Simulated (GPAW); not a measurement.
Set up this calculation in GPAW 26.7.0, as an ASE script.

```
Task                : relaxation of cell and atoms
Functional          : PBEsol
Potentials or basis : PAW data sets generated in the run's folder for this functional
Cutoff              : 800 eV
Basis               : pw
k mesh              : 9 × 9 × 9
Occupations         : fermi-dirac, width 0.05 eV
Spin                : collinear spin, ferromagnetic start
Starting moments    : [1.0, 0.0] μB
Maxiter             : 150
Optimizer           : BFGS
Fmax                : 0.02 eV/Å
Max steps           : 60
Convergence         : density=1e-05 forces=0.0001
```

Crystal: NiO.

```
CELL_PARAMETERS angstrom
0.00000 2.08590 2.08590
2.08590 0.00000 2.08590
2.08590 2.08590 0.00000
ATOMIC_POSITIONS crystal
Ni 0.00000 0.00000 0.00000
O 0.50000 0.50000 0.50000
```

One way to write it, as run:

run.py

```python
from ase import Atoms
from ase.filters import FrechetCellFilter
from ase.io import write
from ase.optimize import BFGS
from gpaw import GPAW, PW, setup_paths

setup_paths.insert(0, '.')

atoms = Atoms(['Ni', 'O'],
              cell=[[0.0, 2.0859016414, 2.0859016414],
                    [2.0859016414, 0.0, 2.0859016414],
                    [2.0859016414, 2.0859016414, 0.0]],
              scaled_positions=[[0.0, 0.0, 0.0],
                                [0.5, 0.5, 0.5]],
              pbc=True)
atoms.set_initial_magnetic_moments([1.0, 0.0])

calc = GPAW(mode=PW(800),
            xc='PBEsol',
            kpts={'size': (9, 9, 9), 'gamma': True},
            occupations={'name': 'fermi-dirac', 'width': 0.05},
            nbands=22,
            convergence={'density': 1e-05, 'forces': 0.0001},
            maxiter=150,
            txt='gpaw.txt')
atoms.calc = calc
opt = BFGS(FrechetCellFilter(atoms), trajectory='relax.traj', logfile='-')
done = opt.run(fmax=0.02, steps=60)
calc.write('gs.gpw')
write('result.traj', atoms)
print('Converged:', done)
print('Cell:', atoms.cell.cellpar().round(4))
print('Volume:', round(atoms.get_volume(), 4))
print(atoms.get_scaled_positions().round(5))
```

Potentials or basis: PAW data sets generated in the run's folder for this functional, pw.

Run with:

```console
$ gpaw-setup -f PBEsol Ni O
$ OMP_NUM_THREADS=1 python run.py
```

It gave:

```
Relaxed volume                         : 8.87 Å³/atom
Relaxed cell                           : a = 2.927 Å, b = 2.927 Å, c = 2.927 Å, α = 60.00°, β = 60.00°, γ = 60.00°
Space group after relaxing (to 0.05 Å) : Fm-3m (No. 225)
Energy gained by relaxing              : 3.5 meV/atom
Ionic steps                            : 4
Pressure after relaxing                : -0.1 GPa
Band gap on the k mesh                 : none (metal or under the smearing width)
Net moment                             : 1.09 μB per cell
Site moments                           : Ni +0.93; O +0.11 μB
```

Caveat: each step starts from the last one's moments, so a moment once lost doesn't come back; the stock nickel data set gives pressures a few GPa off other programs; the real-space grid changes only in steps as the cell moves; a cell with one magnetic atom can't hold antiferromagnetic order, which such compounds often take; semilocal functionals often make such compounds metallic where correlation or magnetic order opens a gap, which also shifts bond lengths.

Run time: 2.2 min on 1 thread of Arm Neoverse V1, on a shared host, peak memory 0.26 GiB.
